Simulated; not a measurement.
## LaN, one cell by several methods

```
La N
1.0
     0.00000    2.59364    2.75080
     2.59364    0.00000    2.75080
     2.59364    2.59364    0.00000
La N
1 1
Direct
  0.00000 0.00000 0.00000
  0.50000 0.50000 0.50000
```

Atoms are numbered in the order listed.

The cell is COD entry 1537959, as deposited and not checked against the literature; nothing was relaxed. The listed cell was then made from it by scaling, straining or moving an atom.

Spin–orbit coupling is left out, though it moves levels of the heavy atoms by tenths of an eV or more.

Methods: DFT, PBE, PAW with the program's default frozen-core files, scalar-relativistic; DFT, PBE, all-electron PAW with datasets made for the crystal, scalar-relativistic; DFT, PBE, all-electron LAPW, scalar-relativistic.

For PAW: a Γ-centred 8×8×8 k mesh, Fermi–Dirac smearing of 0.01 eV, cutoff 420 eV, no spin polarisation. The crystal-made all-electron datasets (AE datasets) take a cutoff of 340 eV at this cell. LAPW targets a basis error of 1 meV/atom. The runs share mesh, smearing and spin set-up. Plane-wave (PAW) pressures include the program's estimate of the Pulay term.

Stress and pressure are positive in compression.

The change that made this cell: z strained by +4 % at fixed volume.

Spin–orbit coupling is left out, which moves gradients at and beside heavy atoms by some per cent and at worst by a factor of two.

In a metal, gradients converge slowly with the k mesh: the values move by tens of per cent from one mesh to another, at times in sign, so only the comparison on one mesh counts.

| quantity | PAW | AE datasets | LAPW |
| --- | --- | --- | --- |
| pressure (GPa) | 2.16 | 2.21 | 2.21 |
| stress xx (GPa) | ? | 4.71 | 4.71 |
| stress zz (GPa) | -2.82 | -2.79 | -2.78 |
| field gradient Vzz at La1 (10²¹ V/m²) | ? | ? | – |
| field gradient Vzz at N2 (10²¹ V/m²) | 1.79 | 1.79 | – |

Question: What belongs in the row "field gradient Vzz at La1 (10²¹ V/m²)", column "AE datasets"?

Answer: 10.77.

Question: What belongs in the row "stress xx (GPa)", column "PAW"?

Answer: 4.65.

Question: Give the missing entry: row "field gradient Vzz at La1 (10²¹ V/m²)", column "PAW".

Answer: 10.67.

Cost: 3 timed runs behind this (inputs of 2 atoms) took 2.7 to 8.2 s of wall time each, on one thread (processor not recorded). The program was a development build.
